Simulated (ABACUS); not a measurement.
# TaS2 (P-3m1) in ABACUS: a series of runs

One crystal, TaS2, is run at these levels: PBE; tasks: single point.

Everything below comes from runs of ABACUS 3.10.1. Logs are shortened: lines on timing, memory, paths and dates and some standing lists are left out, and cuts for length are marked.

### Step 1. The crystal as given

It takes space group P-3m1 (No. 164, trigonal). The conventional cell has a = 3.350 Å, b = 3.350 Å, c = 5.860 Å, α = 90.00°, β = 90.00°, γ = 120.00°. Ta (site symmetry -3m) has 6 S at 2.43 Å as nearest neighbours. S (site symmetry 3m) has 3 Ta at 2.43 Å as nearest neighbours.

### Step 2. Single point, PBE

Input file INPUT:

```
INPUT_PARAMETERS
suffix              TaS2
calculation         scf
basis_type          lcao
pseudo_dir          ./
orbital_dir         ./
symmetry            1
dft_functional      pbe
ecutwfc             100
pseudo_rcut         10
nspin               1
nbands              17
ks_solver           genelpa
smearing_method     fd
smearing_sigma      0.00367493
scf_thr             1e-07
scf_nmax            100
mixing_type         broyden
mixing_beta         0.7
cal_force           1
cal_stress          1
out_mul             1
```

Input file STRU:

```
ATOMIC_SPECIES
Ta 180.9479 Ta.upf
S 32.0600 S.upf

NUMERICAL_ORBITAL
Ta_confined-atom_7au_3s2p2d1f.orb
S_confined-atom_7au_2s2p1d.orb

LATTICE_CONSTANT
1.8897261246

LATTICE_VECTORS
3.3500000000 0.0000000000 0.0000000000
-1.6750000000 2.9011851027 0.0000000000
0.0000000000 0.0000000000 5.8600000000

ATOMIC_POSITIONS
Direct

Ta
0.0
1
0.0000000000 0.0000000000 0.0000000000 1 1 1

S
0.0
2
0.6666666667 0.3333333333 0.7500000000 1 1 1
0.3333333333 0.6666666667 0.2500000000 1 1 1
```

Input file KPT:

```
K_POINTS
0
Gamma
9 9 5 0 0 0
```

Potentials or basis: PseudoDojo NC SR 0.4.1 PBE standard, DZP LCAO (the cutoffs set its grid).

Started as:

```
OMP_NUM_THREADS=1 mpirun -np 4 abacus > log
```

running log:

```text
ABACUS v3.10.1

               Atomic-orbital Based Ab-initio Computation at UStc

 ------------------------------------------------------------------------------------

 READING GENERAL INFORMATION
                           global_out_dir = OUT.TaS2/
                           global_in_card = INPUT
                               pseudo_dir = ./
                              orbital_dir = ./
                                    DSIZE = 4
                                    GSIZE = 1

 READING UNITCELL INFORMATION
                                    ntype = 2
                  lattice constant (Bohr) = 1.88973
              lattice constant (Angstrom) = 1

 READING ATOM TYPE 1
                               atom label = Ta
                      L=0, number of zeta = 3
                      L=1, number of zeta = 2
                      L=2, number of zeta = 2
                      L=3, number of zeta = 1
             number of atom for this type = 1

 READING ATOM TYPE 2
                               atom label = S
                      L=0, number of zeta = 2
                      L=1, number of zeta = 2
                      L=2, number of zeta = 1
             number of atom for this type = 2

                        TOTAL ATOM NUMBER = 3
DIRECT COORDINATES
    atom                   x                   y                   z     mag                  vx                  vy                  vz
taud_Ta1            0.0000000000        0.0000000000        0.0000000000  0.0000        0.0000000000        0.0000000000        0.0000000000
taud_S1            0.6666666667        0.3333333333        0.7500000000  0.0000        0.0000000000        0.0000000000        0.0000000000
taud_S2            0.3333333333        0.6666666667        0.2500000000  0.0000        0.0000000000        0.0000000000        0.0000000000

                          Volume (Bohr^3) = 384.339
                             Volume (A^3) = 56.9531

 Lattice vectors: (Cartesian coordinate: in unit of a_0)
                +3.35                  +0                  +0
               -1.675            +2.90119                  +0
                   +0                  +0               +5.86
 Reciprocal vectors: (Cartesian coordinate: in unit of 2 pi/a_0)
            +0.298507           +0.172343                  -0
                   -0           +0.344687                  -0
                   +0                  -0           +0.170648
 The esolver type has been set to : ksdft_lcao

                PAO radial cut off (Bohr) = 10

 Read in pseudopotential file is Ta.upf
                     pseudopotential type = NC
          exchange-correlation functional = PBE
                 nonlocal core correction = 1
                        valence electrons = 13
                                     lmax = 3
                           number of zeta = 4
                     number of projectors = 8
                           L of projector = 0
                           L of projector = 0
                           L of projector = 1
                           L of projector = 1
                           L of projector = 2
                           L of projector = 2
                           L of projector = 3
                           L of projector = 3
                PAO radial cut off (Bohr) = 10

 Read in pseudopotential file is S.upf
                     pseudopotential type = NC
          exchange-correlation functional = PBE
                 nonlocal core correction = 1
                        valence electrons = 6
                                     lmax = 2
                           number of zeta = 2
                     number of projectors = 6
                           L of projector = 0
                           L of projector = 0
                           L of projector = 1
                           L of projector = 1
                           L of projector = 2
                           L of projector = 2
     initial pseudo atomic orbital number = 18

 SETUP THE ELECTRONS NUMBER
            electron number of element Ta = 13
      total electron number of element Ta = 13
             electron number of element S = 6
       total electron number of element S = 12
            AUTOSET number of electrons:  = 25
                           occupied bands = 13
                                   NLOCAL = 52
                                   NBANDS = 17
                                   NBANDS = 17
                                   NLOCAL = 52

%%%%%%%%%%%%%%%%%%%%%%%%%%%%%%%%%%%%%%%%%%%%%%%%%%%%%%%%%%%%%%%%%%%%%%%%%%%%%%%%%%%%%%%%%%%%%%%%%%%%%%%%%%
 Warning: the number of valence electrons in pseudopotential > 5 for Ta: [Xe] 4f14 5d3 6s2
 Pseudopotentials with additional electrons can yield (more) accurate outcomes, but may be less efficient.
 If you're confident that your chosen pseudopotential is appropriate, you can safely ignore this warning.
%%%%%%%%%%%%%%%%%%%%%%%%%%%%%%%%%%%%%%%%%%%%%%%%%%%%%%%%%%%%%%%%%%%%%%%%%%%%%%%%%%%%%%%%%%%%%%%%%%%%%%%%%%

 SETUP THE PLANE WAVE BASIS
 energy cutoff for charge/potential (unit:Ry) = 400
            fft grid for charge/potential = [ 45, 45, 72 ]
                        fft grid division = [ 5, 5, 3 ]
        big fft grid for charge/potential = [ 9, 9, 24 ]
                                     nbxx = 486
                                     nrxx = 36450

 SETUP PLANE WAVES FOR CHARGE/POTENTIAL
                    number of plane waves = 51977
                         number of sticks = 1111

 PARALLEL PW FOR CHARGE/POTENTIAL
     PROC   COLUMNS(POT)             PW
        1            278          12996
        2            277          12993
[... 44 lines left out ...]
                                       C4 = 0
                                       C6 = 0
                                       S1 = 3
                                       S3 = 0
                                       S4 = 0
                                       S6 = 2
                              POINT GROUP = D_3d
                                       C2 = 3
                                       C3 = 2
                                       C4 = 0
                                       C6 = 0
                                       S1 = 3
                                       S3 = 0
                                       S4 = 0
                                       S6 = 2
               POINT GROUP IN SPACE GROUP = D_3d

 SETUP K-POINTS
                                    nspin = 1
                   Input type of k points = Monkhorst-Pack(Gamma)
                                   nkstot = 405
                       right hand lattice = 1
(for reciprocal lattice: )
                             BRAVAIS TYPE = 4
                     BRAVAIS LATTICE NAME = 04. Hexagonal cell
                                    ibrav = 4
                       right hand lattice = 1
(for k-lattice: )
                             BRAVAIS TYPE = 4
                     BRAVAIS LATTICE NAME = 04. Hexagonal cell
                                    ibrav = 4
                       right hand lattice = 1
                        ROTATION MATRICES = 24
                               nkstot_ibz = 50
K-POINTS REDUCTION ACCORDING TO SYMMETRY
     IBZ    DIRECT_X    DIRECT_Y    DIRECT_Z  WEIGHT  ibz2bz
       1  0.00000000  0.00000000  0.00000000  0.0025       0
       2 -0.11111111  0.11111111  0.00000000  0.0148       1
       3 -0.22222222  0.22222222  0.00000000  0.0148       2
       4 -0.33333333  0.33333333  0.00000000  0.0148       3
       5 -0.44444444  0.44444444  0.00000000  0.0148       4
       6 -0.11111111  0.22222222  0.00000000  0.0148      10
[... 22 lines left out ...]
      29  0.44444444  0.33333333  0.20000000  0.0296     102
      30  0.33333333  0.44444444  0.20000000  0.0296     103
[... 20 further k points ...]

                               nkstot now = 50
[... K-POINTS DIRECT COORDINATES: 50 rows ...]

           k-point number in this process = 50
       minimum distributed K point number = 50
[... stars of the k points ...]

[... K-POINTS CARTESIAN COORDINATES: 50 rows ...]

[... K-POINTS DIRECT COORDINATES: 50 rows ...]

 SETUP PLANE WAVES FOR WAVE FUNCTIONS
     energy cutoff for wavefunc (unit:Ry) = 100
              fft grid for wave functions = [ 45, 45, 72 ]
                    number of plane waves = 8295
                         number of sticks = 313

 PARALLEL PW FOR WAVE FUNCTIONS
     PROC   COLUMNS(POT)             PW
        1             78           2072
        2             78           2072
        3             79           2081
        4             78           2070
 --------------- sum -------------------
        4            313           8295

 SET NONLOCAL PSEUDOPOTENTIAL PROJECTORS
 SET NONLOCAL PSEUDOPOTENTIAL PROJECTORS
 max number of nonlocal projetors among all species is 8

 -------------------------------------------
 SELF-CONSISTENT
 -------------------------------------------

 SETUP SEARCHING RADIUS FOR PROGRAM TO SEARCH ADJACENT ATOMS
                  longest orb rcut (Bohr) = 7
   longest nonlocal projector rcut (Bohr) = 2.3
                     search radius (Bohr) = 18.6
              searching radius is (Bohr)) = 18.6
         searching radius unit is (Bohr)) = 1.89
                         PeriodicBoundary = 1
                        Radius(unit:lat0) = 9.84
                                   glayer = [ 5, 5, 3 ]
                             glayer_minus = [ 4, 4, 2 ]

Find the coordinate range of the input atom(unit:lat0).
                                  min_tau = [ -20.1, -11.6, -11.7 ]
                                  max_tau = [ 21.8, 13.5, 16.1 ]
                                BoxNumber = [ 9, 9, 5 ]

 SETUP EXTENDED REAL SPACE GRID FOR GRID INTEGRATION
                          real space grid = [ 45, 45, 72 ]
                 big cell numbers in grid = [ 9, 9, 24 ]
             meshcell numbers in big cell = [ 5, 5, 3 ]
                        extended fft grid = [ 12, 12, 16 ]
                dimension of extened grid = [ 34, 34, 57 ]
                            UnitCellTotal = 75
              Atom number in sub-FFT-grid = 3
    Local orbitals number in sub-FFT-grid = 52
                                ParaV.nnr = 21804
                                 init_chg = atomic

 LCAO ALGORITHM --------------- ION=   1  ELEC=   1--------------------------------

 Density error is 0.0754385873709
----------------------------------------------------------
     Energy           Rydberg                 eV
----------------------------------------------------------
 E_KohnSham     -174.5152641785      -2374.4019808028
 E_Harris       -175.5882304975      -2389.0004365032
 E_Fermi        0.7890256358         10.7352445146
----------------------------------------------------------
[... 91 lines left out ...]
 Density error is 2.79750086516e-08
----------------------------------------------------------
     Energy           Rydberg                 eV
----------------------------------------------------------
 E_KohnSham     -174.5555198813      -2374.9496877373
 E_KS(sigma->0) -174.5549635420      -2374.9421183529
 E_Harris       -174.5555195021      -2374.9496825786
 E_band         -13.7662247085       -187.2990959843
 E_one_elec     -61.7757504805       -840.5022047609
 E_Hartree      40.3585077360        549.1056679871
 E_xc           -42.4327782644       -577.3275663666
 E_Ewald        -110.7043861938      -1506.2104458282
 E_entropy(-TS) -0.0011126786        -0.0151387688
 E_descf        0.0000000000         0.0000000000
 E_exx          0.0000000000         0.0000000000
 E_Fermi        0.7847814799         10.6774998110
----------------------------------------------------------

 charge density convergence is achieved
 final etot is -2374.9496877 eV
 EFERMI = 10.677499811 eV

 STATE ENERGY(eV) AND OCCUPATIONS    NSPIN == 1
 1/50 kpoint (Cartesian) = 0.0000 0.0000 0.0000 (1631 pws)
       1       -58.1678     0.00493827
       2       -24.6184     0.00493827
       3       -24.6110     0.00493827
       4       -24.6110     0.00493827
       5       -4.51887     0.00493827
       6       -2.43252     0.00493827
[... 9 lines left out ...]
      16        14.7900    9.38577e-39
[... 82 lines left out ...]
       4       -24.6002      0.0296296
       5       -3.96809      0.0296296
       6       -2.46677      0.0296296
[... 9 lines left out ...]
      16        14.4902    2.26332e-35
      17        14.8139    3.49657e-38

[... levels at 44 further k points ...]

 correction force for each atom along direction 1 is 6.68476e-15
 correction force for each atom along direction 2 is 1.83320e-14
 correction force for each atom along direction 3 is 2.40780e-15
------------------------------------------------------------------------------------------
 TOTAL-FORCE (eV/Angstrom)
------------------------------------------------------------------------------------------
                       Ta1         0.0000000000         0.0000000000         0.0000000000
                        S1         0.0000000000         0.0000000000        -1.3489545164
                        S2         0.0000000000         0.0000000000         1.3489545164
------------------------------------------------------------------------------------------

----------------------------------------------------------------
 TOTAL-STRESS (KBAR)
----------------------------------------------------------------
        89.7827536112         0.0000000000         0.0000000000
         0.0000000000        89.7827536098        -0.0000000000
         0.0000000000         0.0000000000       133.3604458976
----------------------------------------------------------------
 TOTAL-PRESSURE: 104.308651 KBAR

 --------------------------------------------
 !FINAL_ETOT_IS -2374.9496877372939707 eV
 --------------------------------------------
```

Wall time 6.3 s (4 MPI ranks of AMD EPYC 7B13 (Zen 3), shared host); peak memory 0.44 GiB.

Results:

```
Free energy            : -2374.9497 eV
Pressure               : 10.4 GPa
Largest force          : 1.349 eV/Å
Band gap on the k mesh : none (metal or under the smearing width)
Mulliken charges       : Ta +0.93; S -0.47 e
```

Forces on the atoms (eV/Å):
```
Ta   0.000  0.000  0.000
S    0.000  0.000 -1.349
S    0.000  0.000  1.349
```

Levels at points of the mesh, in eV from the Fermi level:
```csv
k point,band 11,band 12,band 13,band 14,band 15,band 16
"(0.00, 0.00, 0.00)",-0.83,-0.83,0.03,0.03,0.29,4.11
```

Caveat: the atomic orbitals were generated for these runs and aren't a published set; Mulliken charges move with the basis; this functional lacks dispersion, which binds the layers, so the pressure and a relaxed spacing across them are unreliable; the basis of atomic orbitals isn't converged, which shifts pressures, moduli and gaps; forces of over 1 eV/Å show positions far from the minimum, so gaps and moduli don't describe the material at rest. Spin-orbit coupling is left out, which matters for the levels of Ta.

### Step 3. Single point, PBE (atoms moved at random, drawn with an rms of 0.05 Å)

INPUT is that of step 2.

STRU: that of step 2 with these lines changed.

```diff
@@ -22,3 +22,3 @@
 1
-0.0000000000 0.0000000000 0.0000000000 1 1 1
+0.0041220000 0.0003100000 0.0021190000 1 1 1
 
@@ -27,3 +27,3 @@
 2
-0.6666666667 0.3333333333 0.7500000000 1 1 1
-0.3333333333 0.6666666667 0.2500000000 1 1 1
+0.6660240000 0.3321890000 0.7485360000 1 1 1
+0.3246580000 0.6644960000 0.2458150000 1 1 1
```

KPT is that of step 2.

Potentials or basis: PseudoDojo NC SR 0.4.1 PBE standard, DZP LCAO (the cutoffs set its grid).

Started as:

```
OMP_NUM_THREADS=1 mpirun -np 4 abacus > log
```

It took 11 s on 4 MPI ranks of AMD EPYC 7B13 (Zen 3), shared host; peak memory 0.56 GiB.

Results (log left out):

| Item | Value |
| --- | --- |
| Free energy | -2374.9096 eV |
| Pressure | 11.3 GPa |
| Largest force | 1.927 eV/Å |
| Band gap on the k mesh | none (metal or under the smearing width) |
| Mulliken charges | Ta +0.93; S -0.47 e |

Forces on the atoms (eV/Å):
```
Ta  -0.328 -0.059 -0.782
S    0.022  0.018 -1.120
S    0.306  0.041  1.902
```

Stress tensor (GPa, compression positive):
```
 9.69 -0.67  1.10
-0.67  9.86  0.08
 1.10  0.08 14.43
```

Levels at points of the mesh, in eV from the Fermi level:
| k point | band 9 | band 10 | band 11 | band 12 | band 13 | band 14 | band 15 | band 16 |
| --- | --- | --- | --- | --- | --- | --- | --- | --- |
| (0.00, 0.00, 0.00) | -4.35 | -1.42 | -0.87 | -0.87 | 0.00 | 0.05 | 0.33 | 4.10 |

Caveat: the atomic orbitals were generated for these runs and aren't a published set; Mulliken charges move with the basis; the basis of atomic orbitals isn't converged, which shifts pressures, moduli and gaps. Spin-orbit coupling is left out, which matters for the levels of Ta.

### Step 4. Single point, PBE

INPUT is that of step 3.

Input file STRU:

```
ATOMIC_SPECIES
Ta 180.9479 Ta.upf
S 32.0600 S.upf

NUMERICAL_ORBITAL
Ta_confined-atom_7au_2s1p1d.orb
S_confined-atom_7au_1s1p.orb

LATTICE_CONSTANT
1.8897261246

LATTICE_VECTORS
3.3500000000 0.0000000000 0.0000000000
-1.6750000000 2.9011851027 0.0000000000
0.0000000000 0.0000000000 5.8600000000

ATOMIC_POSITIONS
Direct

Ta
0.0
1
0.0000000000 0.0000000000 0.0000000000 1 1 1

S
0.0
2
0.6666666667 0.3333333333 0.7500000000 1 1 1
0.3333333333 0.6666666667 0.2500000000 1 1 1
```

KPT is that of step 3.

Potentials or basis: PseudoDojo NC SR 0.4.1 PBE standard, SZ LCAO (the cutoffs set its grid).

Started as:

```
OMP_NUM_THREADS=1 mpirun -np 4 abacus > log
```

Run time: 3.2 s. Hardware: 4 MPI ranks of AMD EPYC 7B13 (Zen 3), shared host; peak memory 0.36 GiB.

These settings aren't checked as converged: the numbers below hold their error.

Results:

```yaml
Free_energy: -2371.2399 eV
Pressure: 20.2 GPa
Largest_force: 2.620 eV/Å
Band_gap_on_the_k_mesh: none (metal or under the smearing width)
Mulliken_charges: Ta +0.53; S -0.26 e
```

Caveat: the atomic orbitals were generated for these runs and aren't a published set; Mulliken charges move with the basis; this functional lacks dispersion, which binds the layers, so the pressure and a relaxed spacing across them are unreliable; the basis of atomic orbitals isn't converged, which shifts pressures, moduli and gaps; forces of over 1 eV/Å show positions far from the minimum, so gaps and moduli don't describe the material at rest.
